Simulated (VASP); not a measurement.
The system is SmS.

```
CELL_PARAMETERS angstrom
0.00000 2.94000 2.94000
2.94000 0.00000 2.94000
2.94000 2.94000 0.00000
ATOMIC_POSITIONS crystal
Sm 0.50000 0.50000 0.50000
S 0.00000 0.00000 0.00000
```

```yaml
Program: VASP 6.6.1
Task: single point
Functional: PBE
Potentials_or_basis: VASP PAW PBE potentials, release 64 (Sm, S)
Cutoff: 520 eV
k_mesh: 8 × 8 × 8
Occupations: fermi-dirac, width 0.05 eV
Spin: collinear spin, ferromagnetic start
Starting_moments: "[5.0, 0.0] μB"
```

On this cell: pressure -1.9 GPa; largest force zero by symmetry; net moment 5.93 μB per cell; site moments Sm +5.51; S -0.08 μB; band gap on the k mesh none (metal or under the smearing width).

The same run follows on a disturbed copy (atoms moved at random, drawn with an rms of 0.05 Å):

```
Sm S
1.0
     0.00000    2.94000    2.94000
     2.94000    0.00000    2.94000
     2.94000    2.94000    0.00000
Sm S
1 1
Direct
  0.49656 0.50631 0.50209
  0.98725 0.00209 0.00459
```

Q: What does the disturbed cell give?

A: The energy (extrapolated to zero smearing) moves by +1.9 meV/atom; pressure -1.8 GPa; largest force 0.171 eV/Å; net moment 5.93 μB per cell; site moments Sm +5.51; S -0.08 μB; band gap on the k mesh none (metal or under the smearing width).

Forces on the atoms (eV/Å):
```
Sm  -0.019 -0.076 -0.152
S    0.019  0.076  0.152
```

Stress tensor (GPa, compression positive):
```
-1.90  0.00  0.00
 0.00 -1.86 -0.01
 0.00 -0.01 -1.78
```

Caveats: the magnetic or orbital state may not be the lowest; spin-orbit coupling is left out, which moves the levels of the heavy elements; without U or exact exchange the f levels are misplaced, which can close gaps and shift moments and volumes.

Of two timed runs behind this (PBE single point; inputs of 2 atoms), the shorter took 64 s of wall time and the longer 8.9 min, on one MPI rank of Intel Xeon Platinum 8559C (Emerald Rapids). Launch command: `mpirun -np 1 vasp_std > vasp.out`. The hosts were shared with other jobs.
